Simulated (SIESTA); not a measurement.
BiO:

```xyz
2
Lattice="1.9999 1.1546 3.1223 -1.9999 1.1546 3.1223 0.0000 -2.3093 3.1223" Properties=species:S:1:pos:R:3 pbc="T T T"
Bi    0.0000    0.0000    0.0681
O     0.0000    0.0000    2.5078
```

The cell comes from a database or a generator and needn't be the stable form of this composition.

* Program: SIESTA 5.4.2
* Task: single point
* Functional: PBE
* Potentials or basis: PseudoDojo 0.4 standard (PBE files)
* Basis: DZP (energy shift 0.003 Ry; two zetas on semicore shells)
* Grid cutoff: 800 Ry
* Energy shift: 0.003 Ry
* k mesh: 8 × 8 × 8
* Occupations: fermi-dirac, width 0.05 eV
* Spin: no spin polarisation

On this cell: pressure 2.7 GPa; largest force 0.025 eV/Å; band gap on the k mesh none (metal or under the smearing width).

The same run follows on a disturbed copy (atoms moved at random, drawn with an rms of 0.05 Å):

```
Bi O
1.0
     1.99990    1.15464    3.12233
    -1.99990    1.15464    3.12233
     0.00000   -2.30928    3.12233
Bi O
1 1
Direct
  0.01275 0.01341 0.99617
  0.26991 0.27340 0.26041
```

What changes?

The energy (extrapolated to zero smearing) moves by +0.1 meV/atom; pressure 2.7 GPa; largest force 0.040 eV/Å; band gap on the k mesh none (metal or under the smearing width).

Forces in eV/Å, atoms in the order of the input:
```
Bi  -0.012 -0.029  0.025
O    0.012  0.028 -0.025
```

Stress tensor (GPa, compression positive):
```
 2.59 -0.06 -0.06
-0.06  2.91 -0.15
-0.06 -0.15  2.45
```

Caveats: spin-orbit coupling is left out, which moves the levels of the heavy elements; the basis of atomic orbitals isn't converged, which shifts pressures, moduli and gaps; an odd number of electrons without spin polarisation forces a metal; a magnetic or distorted state may lie lower.

Of two timed runs behind this (PBE single point; inputs of 2 atoms), the shorter needed 49 s of wall time and the longer 52 s, on one thread of AMD EPYC 7R43 (Zen 3). Launch command of the longer: `siesta BiO.fdf > BiO.out 2>&1`. The hosts were shared with other jobs.
